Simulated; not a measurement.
Crystal: ZrO2.

```
Zr O
1.0
     0.00000    2.54507    2.54507
     2.54507    0.00000    2.54507
     2.54507    2.54507    0.00000
Zr O
1 2
Cartesian
  0.0000 0.0000 0.0000
  3.8176 3.8176 3.8176
  1.2725 1.2725 1.2725
```

Measurements of this composition are mostly on another form, of space group No. 14.

| Item | Value |
| --- | --- |
| Program | unnamed code |
| Task | relaxation of cell and atoms |
| Functional | PBEsol |
| Dispersion | D4 |
| Potentials or basis | built-in PAW |
| Cutoff | 420 eV (not typed: the program's choice for these potentials) |
| k mesh | 9 × 9 × 9 |
| Occupations | fermi-dirac, width 0.05 eV |
| Spin | no spin polarisation |

At the start: volume 10.99 Å³/atom.

How do energy, volume and symmetry change on relaxing?

It ends after 6 steps and the volume is 10.73 Å³/atom (-2.4 %); space group Fm-3m (No. 225, to 0.05 Å).

Step by step:
```
step  energy change (eV)  largest force (eV/Å)  volume (Å³)
   1              0.0000                0.0000        32.97
   2             -0.0178                0.0000        32.07
   3             -0.0176                0.0000        32.22
   4             -0.0142                0.0000        32.22
   5             -0.0144                0.0000        32.19
   6             -0.0143                0.0000        32.19
```

Final structure:
```
CELL_PARAMETERS angstrom
0.00000 2.52491 2.52491
2.52491 0.00000 2.52491
2.52491 2.52491 0.00000
ATOMIC_POSITIONS crystal
Zr 0.00000 0.00000 0.00000
O 0.75000 0.75000 0.75000
O 0.25000 0.25000 0.25000
```

Caveat: the plane-wave basis is chosen anew once the cell has moved, so the energies of steps on either side of that aren't comparable; the pressure holds a Pulay correction of +0.8 GPa for the finite cutoff; the PAW data sets come from PBE, with cores solved anew for the run's functional, which leaves a small shift of forces and pressure.

Cost: the PBEsol+D4 cell relaxation behind this (3 atoms in its input) needed 5.1 s on 2 threads of Arm Neoverse V1, with a peak memory of 0.31 GiB. Command: `dft run input.yaml --threads 2 --pin off --max-ram 5632MiB --backend cpu --events-out ev --progress --plain --runs-dir out`. The host was shared with other jobs. The program was a development build.
